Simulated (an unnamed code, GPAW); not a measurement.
ScF3: GLLB-SC, run from Python

These are simulated results from GPAW 26.7.0, not measurements. The cell began as a measured structure and was relaxed with r2SCAN in plane waves (unnamed code). All runs are without spin polarisation.

It is cubic, Pm-3m (No. 221); conventional cell a = 4.030 Å, 16.36 Å³ an atom. Sc has 6 F at 2.01 Å; F has 2 Sc at 2.01 Å.

GLLB-SC is a model potential. Its fundamental gap is the Kohn-Sham gap plus a derivative discontinuity, which the script evaluates at the band edges among the listed k points. Its total energy isn't variational and serves nothing here.

Input script:

```python
import json
from ase import Atoms
from gpaw import GPAW, PW, FermiDirac

atoms = Atoms(['Sc', 'F', 'F', 'F'],
              cell=[[2.84936, 1.645079, 2.326737], [-2.84936, 1.645079, 2.326737], [-0.0, -3.290157, 2.326737]],
              scaled_positions=[[0.0, 0.0, -0.0], [0.5, 0.0, 1.0], [1.0, 0.5, 0.0], [0.0, 1.0, 0.5]],
              pbc=True)
calc = GPAW(mode=PW(400), xc='GLLBSC', kpts={'size': (4, 4, 4), 'gamma': True},
            occupations=FermiDirac(0.02), maxiter=100, legacy_gpaw=True, txt='gpaw.txt')
atoms.calc = calc
res = {'energy': atoms.get_potential_energy(force_consistent=True)}
res['electrons'] = calc.get_number_of_electrons()
res['k'] = calc.get_ibz_k_points().tolist()
res['levels'] = [calc.get_eigenvalues(kpt=i).tolist() for i in range(len(res['k']))]
points = [[0.0, 0.0, 0.0], [-3.5e-05, 0.0, -0.5], [-7e-05, -0.5, -0.500035], [0.49993, -0.5, -0.500035]]
bands = calc.fixed_density(kpts=points, symmetry='off', nbands=round(res['electrons']) // 2 + 6, convergence={'bands': -2}, txt='bands.txt')
res['points'] = [bands.get_eigenvalues(kpt=i).tolist() for i in range(len(points))]
homo, lumo = bands.get_homo_lumo()
potential = calc.hamiltonian.xc.response.calculate_discontinuity_potential(homo, lumo)
res['discontinuity'] = bands.hamiltonian.xc.response.calculate_discontinuity(potential)
json.dump(res, open('results.json', 'w'))
print('free energy (eV):', round(res['energy'], 5))
```

Command: `python run.py`.

The log gpaw.txt, trimmed of paths, versions and times, then the last line on the terminal. An iter line gives the energy in eV and the logarithms of the changes of orbitals (plane waves alone) and density (c: converged):

```
___ ___ ___ _ _ _
 |   |   |_  | | | |

 | | | | | . | | | |

 |__ |  _|___|_____|  26.7.0
 |___|_|

Input parameters:
  kpts: {gamma: True,
         size: (4, 4, 4)}
  maxiter: 100
  mode: {ecut: 400.0,
         name: pw}
  occupations: {fixmagmom: False,
                name: fermi-dirac,
                width: 0.02}
  xc: GLLBSC

System changes: positions, numbers, cell, pbc, initial_charges, initial_magmoms

Initialize ...

species:
  Sc:
    name:    Scandium
    Z:       21.0
    valence: 11
    core:    10
    charge:  0.0  # [|e|]
    compensation charges:
      type: gauss
      rc: 0.39  # [Å]
      lmax: 2
    cutoffs:
      filter: 2.14  # [Å]
      core: 1.08  # [Å]
    projectors
    | kind |    occ | energy [eV] | rcut [Å] |

    |------|--------|-------------|----------|

    |   3s |  2.000 |     -54.858 |    1.228 |

    |   4s |  2.000 |      -4.255 |    1.228 |

    |   3p |  6.000 |     -33.283 |    1.281 |

    |   4p |  0.000 |      -1.404 |    1.281 |

    |   3d |  1.000 |      -2.628 |    1.196 |

    |    d |        |      24.584 |    1.196 |

    Using partial waves for Sc as LCAO basis

  F:
    name:    Fluorine
    Z:       9.0
    valence: 7
    core:    2
    charge:  0.0  # [|e|]
    compensation charges:
      type: gauss
      rc: 0.20  # [Å]
      lmax: 2
    cutoffs:
      filter: 1.14  # [Å]
      core: 0.74  # [Å]
    projectors
    | kind |    occ | energy [eV] | rcut [Å] |

    |------|--------|-------------|----------|

    |   2s |  2.000 |     -36.122 |    0.635 |

    |   2p |  5.000 |     -16.598 |    0.635 |

    |    s |        |      -8.911 |    0.635 |

    |    p |        |      10.613 |    0.635 |

    |    d |        |       0.000 |    0.635 |

    Using partial waves for F as LCAO basis

Reference energy: -28880.439885  # eV

Spin-paired calculation

Convergence criteria:
 Maximum [total energy] change in last 3 cyles: 0.0005 eV / valence electron
 Maximum integral of absolute [dens]ity change: 0.0001 electrons / valence electron
 Maximum integral of absolute [eigenst]ate change: 4e-08 eV^2 / valence electron
 Maximum number of scf [iter]ations: 100
 (Square brackets indicate name in SCF output, whereas a 'c' in
 the SCF output indicates the quantity has converged.)

Symmetries present (total): 4

  ( 1  0  0)  ( 0  1  0)  ( 0 -1  0)  (-1  0  0)
  ( 0  1  0)  ( 1  0  0)  (-1  0  0)  ( 0 -1  0)
  ( 0  0  1)  ( 0  0  1)  ( 0  0 -1)  ( 0  0 -1)

64 k-points: 4 x 4 x 4 Monkhorst-Pack grid + [1/8,1/8,1/8]
24 k-points in the irreducible part of the Brillouin zone
       k-points in crystal coordinates                weights
   0:     0.00000000    0.00000000    0.00000000          1/64
   1:     0.00000000    0.00000000    0.25000000          2/64
   2:     0.00000000    0.00000000    0.50000000          1/64
   3:     0.25000000   -0.25000000    0.00000000          2/64
   4:     0.25000000   -0.25000000    0.25000000          4/64
   5:     0.25000000   -0.25000000    0.50000000          2/64
   6:     0.25000000    0.00000000   -0.25000000          4/64
   7:     0.25000000    0.00000000    0.00000000          4/64
   8:     0.25000000    0.00000000    0.25000000          4/64
   9:     0.25000000    0.00000000    0.50000000          4/64
          ...
  23:     0.50000000    0.50000000    0.50000000          1/64

Wave functions: Plane wave expansion
  Cutoff energy: 400.000 eV
  Number of coefficients (min, max): 1166, 1213
  Pulay-stress correction: 0.000000 eV/Ang^3 (de/decut=0.000000)
  Using FFTW library
  ScaLapack parameters: grid=1x1, blocksize=None
  Wavefunction extrapolation:
    Improved wavefunction reuse through dual PAW basis

Occupation numbers: Fermi-Dirac:
  width: 0.0200  # eV

Eigensolver
   Davidson(niter=2)

Densities:
  Coarse grid: 20*20*20 grid
  Fine grid: 40*40*40 grid
  Total Charge: 0.000000

Density mixing:
  Method: separate
  Backend: msr1
  Linear mixing parameter: 0.05
  old densities: 10
  Width of damping distribution: 1.1
  Damping of long wavelength oscillations: 20

Hamiltonian:
  XC and Coulomb potentials evaluated on a 40*40*40 grid
  Using the GLLBSC Exchange-Correlation functional
  External potential:
    NoExternalPotential

XC parameters: GLLBSC functional being used consists of
  -----------------------------------------------------------------------
  | Weight | Module     | Description                                   |

  -----------------------------------------------------------------------
  |  1.000 | SCREENING  | GGA_X_PBE_SOL with 2 nearest neighbor stencil |

  |  1.000 | RESPONSE   | eps=0.0500 eV                                 |

  |  1.000 | XC         | GGA_C_PBE_SOL with 2 nearest neighbor stencil |

  -----------------------------------------------------------------------

Total number of cores used: 1

Number of atoms: 4
Number of atomic orbitals: 25
Number of bands in calculation: 24
Number of valence electrons: 32
Bands to converge: occupied

... initialized

Initializing position-dependent things.

Density initialized from atomic densities
Creating initial wave functions:
  24 bands from LCAO basis set
Positions:
   0 Sc     0.000000    0.000000    0.000000    ( 0.0000,  0.0000,  0.0000)
   1 F      1.424680   -2.467618    3.490106    ( 0.0000,  0.0000,  0.0000)
   2 F      1.424680    2.467618    3.490106    ( 0.0000,  0.0000,  0.0000)
   3 F     -2.849360    0.000000    3.490106    ( 0.0000,  0.0000,  0.0000)

Unit cell:
           periodic     x           y           z      points  spacing
  1. axis:    yes    2.849360    1.645079    2.326737    20     0.2015
  2. axis:    yes   -2.849360    1.645079    2.326737    20     0.2015
  3. axis:    yes   -0.000000   -3.290157    2.326737    20     0.2015

  Lengths:   4.029745   4.029745   4.029744
  Angles:   89.995989  89.995989  89.995986

Effective grid spacing dv^(1/3) = 0.2015

iter:   1   -33.752587
iter:   2   -30.952502   -0.79  -1.04
iter:   3   -23.640686   -0.24  -1.08
iter:   4   -23.017974   -0.84  -1.50
iter:   5   -23.123275   -1.06  -1.63
iter:   6   -22.259861   -1.38  -1.73
iter:   7   -22.111088   -1.59  -2.68
iter:   8   -22.247794   -2.56  -2.60
iter:   9   -22.252020   -3.11  -3.27
iter:  10   -22.234467   -3.91  -3.39
iter:  11   -22.237740   -4.55  -3.74
iter:  12   -22.242582c  -5.17  -3.86
iter:  13   -22.243051c  -5.51  -4.81c
iter:  14   -22.242392c  -6.42  -4.80c
iter:  15   -22.242327c  -6.90  -5.61c
iter:  16   -22.242388c  -7.50c -5.84c

Converged after 16 iterations.

Energy contributions relative to reference atoms: (reference = -28880.439885)

Kinetic:        +15.118255
Potential:      -13.888081
External:        +0.000000
XC:             -23.871716
Entropy (-ST):   -0.000000
Local:           +0.399153
SIC:             +0.000000
--------------------------
Free energy:    -22.242388
Extrapolated:   -22.242388

GLLBSC response reference energy: -6.39179 eV (from HOMO)

Showing only first 2 kpts
 Kpt  Band  Eigenvalues  Occupancy
  0    14     -6.82317    2.00000
  0    15     -6.82317    2.00000
  0    16      2.61335    0.00000
  0    17      2.61356    0.00000

  1    14     -6.85766    2.00000
  1    15     -6.85742    2.00000
  1    16      2.63398    0.00000
  1    17      2.96343    0.00000

Fermi level: -4.09671

Gap: 9.005 eV
Transition (v -> c):
  (s=0, k=16, n=15, [0.50, 0.00, 0.50]) -> (s=0, k=0, n=16, [0.00, 0.00, 0.00])
Direct/indirect transitions are different
Direct gap: 9.437 eV
Transition at: (s=0, k=0, n=15, [0.00, 0.00, 0.00])

free energy (eV): -22.24239
```

The gap in the log is over the mesh alone; results.json adds the listed points. GLLB-SC gives a gap of 11.12 eV (9.005 eV Kohn-Sham over the listed points plus 2.116 eV discontinuity). On the same cell, plane-wave PBE (unnamed code, 6×6×6 k points and the special points) gives a gap of 6.28 eV and r2SCAN a gap of 6.98 eV; on shared hosts these took about 3.1 and 7.3 core-seconds on the 4-atom cell. Semilocal gaps usually lie below measured ones.
